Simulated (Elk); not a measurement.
An Elk run on TlF with settings drawn from a wide range, so not all are converged; totals and levels move with the basis, and no second program has checked them. Computed with DFT, LDA (von Barth-Hedin), all-electron APW+lo, Dirac cores, scalar-relativistic bands in Elk 11.2.3 with local patches. Elk's input is in atomic units.

Command: `OMP_NUM_THREADS=1 elk` The run took about 190 s on 1 thread of a shared machine.

```
tasks
  0
  110
  115
  21

xctype
  5

rgkmax
  7

gmaxvr
  16

lmaxapw
  10

lmaxo
  8

lmaxi
  4

nrmtscf
  2

nempty
  6

epspot
  1e-06

epsengy
  1e-05

maxscl
  60

swidth
  0.001

stype
  1

lradstp
  4

mixtype
  3

hmaxvr
  4

nxoapwlo
  1

tforce
  .true.

sppath
  './'

avec
  -3.61806282306 3.61806282306 5.82085816960
  3.61806282306 -3.61806282306 5.82085816960
  3.61806282306 3.61806282306 -5.82085816960

atoms
  2
  'Tl.in'
  1
  0.000000000000 0.000000000000 0.000000000000   0.000 0.000 0.000
  'F.in'
  1
  0.500000000000 0.500000000000 0.000000000000   0.000 0.000 0.000

ngridk
  10 10 10

plot1d
  9 30
  0.0000000000 0.0000000000 0.0000000000
  0.0000000000 -0.0000000000 0.5000000000
  0.2500000000 0.2500000000 0.2500000000
  0.0000000000 0.5000000000 -0.0000000000
  0.0000000000 0.0000000000 0.0000000000
  0.5000000000 0.5000000000 -0.5000000000
  0.3465868897 0.6534131103 -0.3465868897
  -0.3465868897 0.3465868897 0.3465868897
  0.0000000000 0.0000000000 0.0000000000
```

Muffin-tin radii in the species files: F 1.56, Tl 2.18 bohr.

The geometry is COD entry 1533290, unchecked; take it as a test cell. The listed cell was then made from it by scaling, straining or moving an atom.

No spin–orbit coupling, which matters for the heavy atoms here.

Task: What does the run give?

Result: It converged; total energy -20378.3494 Ha, charge error 0.0014 e; sphere charges Tl1 77.97, F2 8.03 e; gap 1.98 eV, direct at N (0, 0.5, 0); Vzz Tl1 13.11, F2 -0.31 (10²¹ V/m²); Tl1 core levels 1s 85418.4, 2s 15192.6, 2p1/2 14585.7, 2p3/2 12521.8, 3s 3621.2, 3p1/2 3347.3, 3p3/2 2888.5, 3d3/2 2435.8, 3d5/2 2337.7, 4s 802.9, 4p1/2 685.0, 4p3/2 573.2, 4d3/2 380.6, 4d5/2 359.7, 4f5/2 110.7, 4f7/2 106.1, 5s 124.8 eV below the valence-band top; 17 SCF iterations (Vzz with the usual sign, opposite to EFG.OUT).
